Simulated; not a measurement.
The following input was run with an electronic-structure code.

```yaml
crystal:
  lattice:
    - [4.6589736551, 0.0, 0.0]
    - [0.0, 4.6589736551, 0.0]
    - [0.0, 0.0, 7.9405663199]
  atoms:
    - { symbol: Ba, position: [0.5, 0.0, 0.1856710466] }
    - { symbol: Ba, position: [0.0, 0.5, 0.8143289534] }
    - { symbol: Br, position: [0.5, 0.0, 0.6539891092] }
    - { symbol: Br, position: [0.0, 0.5, 0.3460108908] }
    - { symbol: F, position: [0.0, 0.0, 0.0] }
    - { symbol: F, position: [0.5, 0.5, 0.0] }
basis:
  ecutwfc: 420
kpoints:
  mp_grid: { grid: [6, 6, 4] }
hamiltonian:
  xc: pbe
scf:
  occupations: { method: gaussian, width: 0.02 }
output:
  forces: true
  stress: true
  eigenvalues: true
relax:
  adjacent_minimum: "off"
  f_tol: 0.01
  max_steps: 30
  cell: { stress_tol: 0.1, fix: [volume] }
```

It can be run as
```bash
dft run input.yaml --threads 1 --pin off --backend cpu --events-out ev --progress --plain --runs-dir out  # memory cap (--max-ram) not shown
```

All numbers below come from DFT PBE, scalar-relativistic, plane waves, PAW.

Abridged output:

```
Pseudopotentials: kind: paw
Pseudopotential: Ba, paw, valence charge 10, recommended cutoff 420 eV (normal)
Pseudopotential: Br, paw, valence charge 7, recommended cutoff 420 eV (normal)
Pseudopotential: F, paw, valence charge 7, recommended cutoff 420 eV (normal)
Functional definition: PBE
Crystal: 6 atoms, lattice volume = 172.358 Å³
Basis set: ecut = 420 eV, 3371 PW (Γ), exchange–correlation on 64×64×108 points (8 copies of the dense FFT grid, shifted against one another)
Bands: 30, of which v1, the nominal top of the filled ones, is band 24 counted from 1 (23 counted from 0)
Symmetry: 16 space group operations
Space group: P4/nmm (ITA 129), of the structure as read, at distance tolerance 5.6e-5 Å
k-points: 30 of 144
Initial density: superposition of atomic densities (neutral atoms: chi_scale 0, normalization atom), corrected by the library's trained network
Initial wavefunctions: pseudopotential atomic-orbital guess
Functional: x = pbe(κ = 0.804, μ = 0.21951497), c = pbe(β = 0.06672455)
SCF iter   1: F=—  HF=-19095.212567 eV  |F-HF|=—  |Δ(HF+E_count)|=         —  Δρ=8.68e-4  dr2=1.56e-3  ethr=1.77e-3  ⟨swp⟩=9.0  Hψ=5255  notcnv=0
SCF iter   2: F=—  HF=-19095.214912 eV  |F-HF|=—  |Δ(HF+E_count)|=   2.35e-3  Δρ=8.35e-4  dr2=8.46e-4  ethr=3.25e-6  ⟨swp⟩=2.8  Hψ=2102  notcnv=0  defer=49
SCF iter   3: F=—  HF=-19095.214950 eV  |F-HF|=—  |Δ(HF+E_count)|=   3.77e-5  Δρ=3.15e-4  dr2=1.28e-4  ethr=1.76e-6  ⟨swp⟩=2.0  Hψ=1031  notcnv=0  defer=49
SCF iter   4: F=—  HF=-19095.215260 eV  |F-HF|=—  |Δ(HF+E_count)|=   3.10e-4  Δρ=1.05e-4  dr2=1.13e-5  ethr=2.66e-7  ⟨swp⟩=2.2  Hψ=1464  notcnv=0  defer=49
SCF iter   5: F=—  HF=-19095.215442 eV  |F-HF|=—  |Δ(HF+E_count)|=   1.82e-4  Δρ=2.76e-5  dr2=1.19e-6  ethr=2.36e-8  ⟨swp⟩=2.0  Hψ=1451  notcnv=0  defer=49
SCF iter   6: F=-19095.215443 eV  HF=-19095.215443 eV  |F-HF|=2.16e-9  |Δ(HF+E_count)|=   5.94e-7  Δρ=6.98e-6  dr2=9.61e-8  ethr=2.08e-10  ⟨swp⟩=9.6  Hψ=5128  notcnv=0
SCF 1 converged in 6 iterations: F = -19095.215443 eV  dr2 = 9.61e-8
relax step   1: F+E_penalty+E_count = -19095.21544261 eV  Δ(F+E_penalty+E_count) = +0.000e0 eV  max|allowed force component| = 1.186e-1 eV/Å  Δτ_max = 0.0000 Å  P = -2.720 GPa  Ω = 172.358 Å³  fix = [volume]  reactions: volume -2.720 GPa (6 SCF iters, dr2 threshold 1.00e-7 eV, accepted)
Basis set: ecut = 420 eV, 3355 PW (Γ), exchange–correlation on 64×64×108 points (8 copies of the dense FFT grid, shifted against one another)
Initial density: handed on by an earlier stage of this run
Initial wavefunctions: those handed on with the density
SCF iter   1: F=—  HF=-19095.225359 eV  |F-HF|=—  |Δ(HF+E_count)|=         —  Δρ=2.51e-3  dr2=2.96e-2  ethr=5.61e-5  ⟨swp⟩=2.3  Hψ=4875  notcnv=0
SCF iter   2: F=—  HF=-19095.218553 eV  |F-HF|=—  |Δ(HF+E_count)|=   6.81e-3  Δρ=1.14e-3  dr2=5.17e-3  ethr=5.61e-5  ⟨swp⟩=3.4  Hψ=1808  notcnv=0
SCF iter   3: F=—  HF=-19095.217365 eV  |F-HF|=—  |Δ(HF+E_count)|=   1.19e-3  Δρ=5.59e-4  dr2=4.11e-4  ethr=1.08e-5  ⟨swp⟩=3.2  Hψ=1803  notcnv=0
SCF iter   4: F=—  HF=-19095.217458 eV  |F-HF|=—  |Δ(HF+E_count)|=   9.27e-5  Δρ=2.07e-4  dr2=5.57e-5  ethr=8.56e-7  ⟨swp⟩=2.0  Hψ=1394  notcnv=0
SCF iter   5: F=—  HF=-19095.217460 eV  |F-HF|=—  |Δ(HF+E_count)|=   1.76e-6  Δρ=4.12e-5  dr2=2.97e-6  ethr=1.16e-7  ⟨swp⟩=2.3  Hψ=1317  notcnv=0
SCF iter   6: F=-19095.217462 eV  HF=-19095.217462 eV  |F-HF|=1.53e-7  |Δ(HF+E_count)|=   2.48e-6  Δρ=7.14e-6  dr2=9.28e-8  ethr=1.25e-9  ⟨swp⟩=7.6  Hψ=4687  notcnv=0
SCF 2 converged in 6 iterations: F = -19095.217462 eV  dr2 = 9.28e-8
relax step   2: F+E_penalty+E_count = -19095.21746230 eV  Δ(F+E_penalty+E_count) = -2.020e-3 eV  max|allowed force component| = 1.183e-1 eV/Å  Δτ_max = 0.0484 Å  P = -2.404 GPa  Ω = 172.358 Å³  energy of the carried Pulay correction = -2.467e-17 eV  fix = [volume]  reactions: volume -2.404 GPa (6 SCF iters, dr2 threshold 6.00e-7 eV, accepted)
SCF iter   1: F=—  HF=-19095.222934 eV  |F-HF|=—  |Δ(HF+E_count)|=         —  Δρ=8.32e-4  dr2=2.35e-3  ethr=4.25e-6  ⟨swp⟩=2.3  Hψ=4960  notcnv=0
SCF iter   2: F=—  HF=-19095.222390 eV  |F-HF|=—  |Δ(HF+E_count)|=   5.45e-4  Δρ=3.88e-4  dr2=4.20e-4  ethr=4.25e-6  ⟨swp⟩=2.3  Hψ=1398  notcnv=0
SCF iter   3: F=—  HF=-19095.222444 eV  |F-HF|=—  |Δ(HF+E_count)|=   5.46e-5  Δρ=1.76e-4  dr2=4.18e-5  ethr=8.75e-7  ⟨swp⟩=2.4  Hψ=1373  notcnv=0
SCF iter   4: F=—  HF=-19095.222440 eV  |F-HF|=—  |Δ(HF+E_count)|=   4.30e-6  Δρ=7.38e-5  dr2=7.25e-6  ethr=8.72e-8  ⟨swp⟩=2.0  Hψ=1409  notcnv=0
SCF iter   5: F=-19095.222440 eV  HF=-19095.222440 eV  |F-HF|=1.52e-7  |Δ(HF+E_count)|=   1.49e-7  Δρ=1.49e-5  dr2=5.00e-7  ethr=1.25e-9  ⟨swp⟩=6.5  Hψ=5095  notcnv=0
SCF 3 converged in 5 iterations: F = -19095.222440 eV  dr2 = 5.00e-7
relax step   3: F+E_penalty+E_count = -19095.22244015 eV  Δ(F+E_penalty+E_count) = -4.978e-3 eV  max|allowed force component| = 4.622e-2 eV/Å  Δτ_max = 0.0154 Å  P = -2.449 GPa  Ω = 172.358 Å³  energy of the carried Pulay correction = -1.233e-16 eV  fix = [volume]  reactions: volume -2.449 GPa (5 SCF iters, dr2 threshold 6.00e-7 eV, accepted)
SCF iter   1: F=—  HF=-19095.226078 eV  |F-HF|=—  |Δ(HF+E_count)|=         —  Δρ=5.78e-4  dr2=1.12e-3  ethr=2.35e-6  ⟨swp⟩=2.4  Hψ=5656  notcnv=0
SCF iter   2: F=—  HF=-19095.225904 eV  |F-HF|=—  |Δ(HF+E_count)|=   1.73e-4  Δρ=3.38e-4  dr2=3.91e-4  ethr=2.33e-6  ⟨swp⟩=1.0  Hψ=900  notcnv=0
SCF iter   3: F=—  HF=-19095.225863 eV  |F-HF|=—  |Δ(HF+E_count)|=   4.11e-5  Δρ=7.45e-5  dr2=1.06e-5  ethr=8.14e-7  ⟨swp⟩=2.4  Hψ=1452  notcnv=0
SCF iter   4: F=—  HF=-19095.226010 eV  |F-HF|=—  |Δ(HF+E_count)|=   1.47e-4  Δρ=8.14e-5  dr2=9.88e-6  ethr=2.21e-8  ⟨swp⟩=2.0  Hψ=1574  notcnv=0
SCF iter   5: F=—  HF=-19095.226007 eV  |F-HF|=—  |Δ(HF+E_count)|=   2.37e-6  Δρ=1.79e-5  dr2=1.47e-6  ethr=2.06e-8  ⟨swp⟩=2.0  Hψ=1386  notcnv=0
SCF iter   6: F=-19095.226007 eV  HF=-19095.226007 eV  |F-HF|=5.59e-8  |Δ(HF+E_count)|=   4.09e-7  Δρ=4.96e-6  dr2=3.53e-8  ethr=2.78e-10  ⟨swp⟩=5.2  Hψ=4442  notcnv=0
SCF 4 converged in 6 iterations: F = -19095.226007 eV  dr2 = 3.53e-8
relax step   4: F+E_penalty+E_count = -19095.22600703 eV  Δ(F+E_penalty+E_count) = -3.567e-3 eV  max|allowed force component| = 3.050e-2 eV/Å  Δτ_max = 0.0267 Å  P = -2.331 GPa  Ω = 172.358 Å³  energy of the carried Pulay correction = -9.867e-17 eV  fix = [volume]  reactions: volume -2.331 GPa (6 SCF iters, dr2 threshold 1.33e-7 eV, accepted)
Basis set: ecut = 420 eV, 3395 PW (Γ), exchange–correlation on 64×64×108 points (8 copies of the dense FFT grid, shifted against one another)
SCF iter   1: F=—  HF=-19095.230576 eV  |F-HF|=—  |Δ(HF+E_count)|=         —  Δρ=1.19e-3  dr2=5.31e-3  ethr=1.22e-5  ⟨swp⟩=2.4  Hψ=5962  notcnv=0
SCF iter   2: F=—  HF=-19095.229604 eV  |F-HF|=—  |Δ(HF+E_count)|=   9.72e-4  Δρ=6.36e-4  dr2=1.31e-3  ethr=1.11e-5  ⟨swp⟩=2.1  Hψ=1101  notcnv=0
SCF iter   3: F=—  HF=-19095.229469 eV  |F-HF|=—  |Δ(HF+E_count)|=   1.35e-4  Δρ=1.67e-4  dr2=4.60e-5  ethr=2.73e-6  ⟨swp⟩=2.2  Hψ=1584  notcnv=0
SCF iter   4: F=—  HF=-19095.229684 eV  |F-HF|=—  |Δ(HF+E_count)|=   2.15e-4  Δρ=1.95e-4  dr2=4.10e-5  ethr=9.58e-8  ⟨swp⟩=2.0  Hψ=1558  notcnv=0
SCF iter   5: F=—  HF=-19095.229675 eV  |F-HF|=—  |Δ(HF+E_count)|=   8.79e-6  Δρ=2.97e-5  dr2=1.89e-6  ethr=8.54e-8  ⟨swp⟩=2.0  Hψ=1381  notcnv=0
SCF iter   6: F=—  HF=-19095.229676 eV  |F-HF|=—  |Δ(HF+E_count)|=   6.19e-7  Δρ=9.09e-6  dr2=2.42e-7  ethr=3.95e-9  ⟨swp⟩=2.0  Hψ=1446  notcnv=0
SCF iter   7: F=-19095.229676 eV  HF=-19095.229676 eV  |F-HF|=4.29e-9  |Δ(HF+E_count)|=   8.87e-8  Δρ=1.91e-6  dr2=1.17e-8  ethr=1.66e-10  ⟨swp⟩=6.9  Hψ=4650  notcnv=0
SCF 5 converged in 7 iterations: F = -19095.229676 eV  dr2 = 1.17e-8
relax step   5: F+E_penalty+E_count = -19095.22967563 eV  Δ(F+E_penalty+E_count) = -3.669e-3 eV  max|allowed force component| = 1.081e-2 eV/Å  Δτ_max = 0.0173 Å  P = -2.074 GPa  Ω = 172.358 Å³  energy of the carried Pulay correction = +4.934e-17 eV  fix = [volume]  reactions: volume -2.074 GPa (7 SCF iters, dr2 threshold 7.99e-8 eV, accepted)
SCF iter   1: F=—  HF=-19095.230494 eV  |F-HF|=—  |Δ(HF+E_count)|=         —  Δρ=6.99e-4  dr2=2.03e-3  ethr=4.63e-6  ⟨swp⟩=2.2  Hψ=5980  notcnv=0
SCF iter   2: F=—  HF=-19095.230113 eV  |F-HF|=—  |Δ(HF+E_count)|=   3.81e-4  Δρ=3.70e-4  dr2=4.97e-4  ethr=4.23e-6  ⟨swp⟩=2.0  Hψ=1048  notcnv=0
SCF iter   3: F=—  HF=-19095.230050 eV  |F-HF|=—  |Δ(HF+E_count)|=   6.22e-5  Δρ=1.07e-4  dr2=1.75e-5  ethr=1.03e-6  ⟨swp⟩=2.1  Hψ=1451  notcnv=0
SCF iter   4: F=—  HF=-19095.230300 eV  |F-HF|=—  |Δ(HF+E_count)|=   2.50e-4  Δρ=9.76e-5  dr2=1.09e-5  ethr=3.64e-8  ⟨swp⟩=2.0  Hψ=1569  notcnv=0
SCF iter   5: F=—  HF=-19095.230299 eV  |F-HF|=—  |Δ(HF+E_count)|=   1.89e-6  Δρ=1.71e-5  dr2=6.81e-7  ethr=2.26e-8  ⟨swp⟩=2.0  Hψ=1381  notcnv=0
SCF iter   6: F=—  HF=-19095.230301 eV  |F-HF|=—  |Δ(HF+E_count)|=   2.04e-6  Δρ=5.48e-6  dr2=8.47e-8  ethr=1.42e-9  ⟨swp⟩=2.0  Hψ=1492  notcnv=0
SCF iter   7: F=-19095.230301 eV  HF=-19095.230301 eV  |F-HF|=3.27e-11  |Δ(HF+E_count)|=   2.24e-8  Δρ=1.24e-6  dr2=4.78e-9  ethr=1.52e-11  ⟨swp⟩=4.9  Hψ=4771  notcnv=0
SCF 6 converged in 7 iterations: F = -19095.230301 eV  dr2 = 4.78e-9
relax step   6: F+E_penalty+E_count = -19095.23030061 eV  Δ(F+E_penalty+E_count) = -6.250e-4 eV  max|allowed force component| = 4.076e-3 eV/Å  Δτ_max = 0.0163 Å  P = -1.899 GPa  Ω = 172.358 Å³  energy of the carried Pulay correction = +5.920e-16 eV  fix = [volume]  reactions: volume -1.899 GPa (7 SCF iters, dr2 threshold 7.31e-9 eV, accepted)
Basis set: ecut = 420 eV, 3395 PW (Γ), exchange–correlation on 64×64×120 points (8 copies of the dense FFT grid, shifted against one another)
Initial wavefunctions: pseudopotential atomic-orbital guess (no wavefunctions were taken with the density)
SCF iter   1: F=—  HF=-19095.232834 eV  |F-HF|=—  |Δ(HF+E_count)|=         —  Δρ=1.88e-4  dr2=7.68e-6  ethr=1.69e-6  ⟨swp⟩=3.0  Hψ=7567  notcnv=0
SCF iter   2: F=—  HF=-19095.232856 eV  |F-HF|=—  |Δ(HF+E_count)|=   2.24e-5  Δρ=9.44e-5  dr2=2.00e-6  ethr=1.60e-8  ⟨swp⟩=2.8  Hψ=1667  notcnv=0
SCF iter   3: F=—  HF=-19095.232887 eV  |F-HF|=—  |Δ(HF+E_count)|=   3.08e-5  Δρ=3.03e-5  dr2=7.69e-7  ethr=4.17e-9  ⟨swp⟩=2.0  Hψ=1462  notcnv=0
SCF iter   4: F=—  HF=-19095.232887 eV  |F-HF|=—  |Δ(HF+E_count)|=   2.58e-7  Δρ=2.39e-6  dr2=3.64e-9  ethr=1.60e-9  ⟨swp⟩=2.0  Hψ=1380  notcnv=0
SCF iter   5: F=—  HF=-19095.232887 eV  |F-HF|=—  |Δ(HF+E_count)|=   6.61e-9  Δρ=5.83e-7  dr2=5.18e-10  ethr=7.59e-12  ⟨swp⟩=2.0  Hψ=1575  notcnv=0
SCF iter   6: F=-19095.232887 eV  HF=-19095.232887 eV  |F-HF|=2.18e-11  |Δ(HF+E_count)|=  2.62e-10  Δρ=1.33e-7  dr2=2.79e-11  ethr=1.00e-12  ⟨swp⟩=5.4  Hψ=3528  notcnv=0
SCF 7 converged in 6 iterations: F = -19095.232887 eV  dr2 = 2.79e-11
SCF converged after 6 iterations
Free energy (F): -19095.232887 eV
Harris-Foulkes:  -19095.232887 eV  (|F-HF|=2.18e-11)
Internal energy: -19095.232887 eV  (E = F + TS)
E sigma→0 (E₀):  -19095.232887 eV
Fermi energy:    6.002754 eV
--- Per-component energies (eV) ---
  E_band       = -226.144599
  E_kinetic    = 1015.310059
  E_local      = -2932.392655  (includes V_loc(G=0)·N_el)
  E_nonlocal   = 400.096312
  E_hartree    = 1101.231630
  E_xc         = -1027.019117
  E_vxc        = -685.577915  (∫ρ·V_xc dr)
  E_paw        = -15345.143706  (= ΣΔE_a)
  E_vpaw       = -226.047862  (= ΣTr[D̂ρ^β])
  E_aug_tail   = 0.004123  (compensation charges beyond the density's cutoff)
  E_ewald      = -2307.319531
  E_smearing   =  0.000000  (= −TS)
--- Forces (eV/Å), atoms counted from 1 ---
  atom   1  Ba     0.00000000     0.00000000    -0.00450235
  atom   2  Ba     0.00000000     0.00000000     0.00450235
  atom   3  Br     0.00000000     0.00000000     0.00237328
  atom   4  Br     0.00000000     0.00000000    -0.00237328
  atom   5  F      0.00000000     0.00000000     0.00000000
  atom   6  F      0.00000000     0.00000000     0.00000000
--- Stress (GPa, compression-positive) ---
       -1.920065       0.000000       0.000000
        0.000000      -1.920065       0.000000
        0.000000       0.000000      -1.787415
  P = ⅓ Tr σ = -1.8758 GPa (-18.758 kbar)
--- Band table (eV; the first three rows and the last of 30) ---
  k-point 0: bands = ["-21.8300", "-21.7200", "-17.3938", "-17.3525", "-8.8781", "-8.7249", "-7.0079", "-7.0079", "-6.8125", "-6.8125", "-6.8024", "-6.7619", "0.6776", "0.7716", "0.7716", "0.7839", "1.2801", "1.2801", "2.6373", "3.0994", "3.0994", "3.5207", "3.5207", "3.5869", "8.4186", "8.5281", "9.4213", "9.6273", "10.0175", "10.5406"]
  k-point 1: bands = ["-21.8298", "-21.7202", "-17.3938", "-17.3525", "-8.8896", "-8.7148", "-7.0068", "-7.0068", "-6.8137", "-6.8137", "-6.8005", "-6.7587", "0.6631", "0.7731", "0.7731", "0.7838", "1.2755", "1.2755", "2.7052", "3.1250", "3.1250", "3.4377", "3.4994", "3.4994", "8.6277", "8.7831", "9.4619", "9.7190", "10.0420", "10.4850"]
  k-point 2: bands = ["-21.8296", "-21.7204", "-17.3938", "-17.3525", "-8.8999", "-8.7059", "-7.0058", "-7.0058", "-6.8148", "-6.8148", "-6.7985", "-6.7557", "0.6486", "0.7745", "0.7745", "0.7833", "1.2706", "1.2706", "2.8109", "3.1538", "3.1538", "3.2556", "3.4747", "3.4747", "8.7824", "9.2457", "9.4047", "9.9281", "10.0697", "10.2033"]
  k-point 29: bands = ["-21.7170", "-21.7170", "-17.4732", "-17.4732", "-8.7105", "-8.7105", "-7.0287", "-7.0287", "-7.0013", "-7.0013", "-6.8265", "-6.8265", "0.6661", "0.6661", "1.2463", "1.2463", "1.2696", "1.2696", "2.4903", "2.4903", "3.1142", "3.1142", "3.1785", "3.1785", "10.2819", "10.2819", "10.2856", "10.2856", "10.6925", "10.6925"]
--- Relaxed structure (6 steps of the walk, 6 accepted, 1 SCFs on fresh bases) ---
  F+E_penalty+E_count = -19095.23288721 eV   max|allowed force component| = 4.502e-3 eV/Å   (the final SCF, on the basis selected at the relaxed cell)
  cell:  # Å, volume = 172.3582 Å³
    - [4.57539711, 0.0, 0.0]
    - [0.0, 4.57539711, 0.0]
    - [0.0, 0.0, 8.23330869]
  atoms:
    - { symbol: Ba, position: [0.5, 0.0, 0.17867542] }
    - { symbol: Ba, position: [0.0, 0.5, 0.82132457] }
    - { symbol: Br, position: [0.5, 0.0, 0.66430408] }
    - { symbol: Br, position: [0.0, 0.5, 0.33569591] }
    - { symbol: F, position: [0.0, 0.0, 0.0] }
    - { symbol: F, position: [0.5, 0.5, 0.0] }
```

The relaxation met its thresholds.

Run time: the PBE fixed-volume relaxation behind this (6 atoms in its input) took 78 s (wall time) on one thread (processor not recorded). The program was a development build.
